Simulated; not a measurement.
**Band alignment of van der Waals layers**

Plane-wave DFT, PBE (D3 dispersion in the geometry where needed), scalar-relativistic PAW potentials, cutoff 420 eV, no spin-orbit coupling; no spin polarisation. Each layer was relaxed alone in vacuum; layers built from a prototype may never have been made or may have a lower form. Levels count down from the vacuum level.

```tsv
layer	valence top (eV)	conduction bottom (eV)
SnO₂ (P-3m1 as a slab, built from a prototype)	8.35	5.67
SnS₂ (P-3m1 as a slab)	6.77	5.19
SnO (P4/nmm as a slab)	5.40	2.36
ZrS₂ (P-3m1 as a slab)	6.40	5.30
```

**Question.** Line the vacuum levels up. What type is each pair, where do electrons and holes collect, and what gap is left across the pair?

**Answer.**
| pair | type | electrons | holes | highest valence top to lowest conduction bottom (eV) |
| --- | --- | --- | --- | --- |
| SnO₂ / SnS₂ | II (staggered) | SnO₂ | SnS₂ | 1.10 |
| SnO₂ / SnO | III (broken) | SnO₂ | SnO | -0.27 |
| SnO₂ / ZrS₂ | II (staggered), close call | SnO₂ | ZrS₂ | 0.73 |
| SnS₂ / SnO | II (staggered) | SnS₂ | SnO | 0.21 |
| SnS₂ / ZrS₂ | I (straddling) | ZrS₂ | ZrS₂ | 1.10 |
| SnO / ZrS₂ | II (staggered) | ZrS₂ | SnO | 0.10 |

Electrons fall to the conduction band that lies deepest under vacuum, holes rise to the shallowest valence band. Type II parts the carriers (detectors, tunnel transistors once the gap left is small), type I gathers them (emitters), and in type III charge moves over until a dipole builds up, so the rule fails there. It holds best for weak coupling; no stack was computed, and quasiparticle corrections widen the gap of a free layer by about 1 eV or more. That can turn type III into II. A close call has an offset or a gap across the pair under 0.1 eV in size, or puts a carrier in the layer whose edges move out most (as a rule the one with the wider gap) by a margin that the corrections can undo; such pairs can change type.

Cost: about 3.2 core-minutes for the runs cited, on Arm Neoverse V1, Intel Xeon 6975P-C (Granite Rapids) (shared hosts).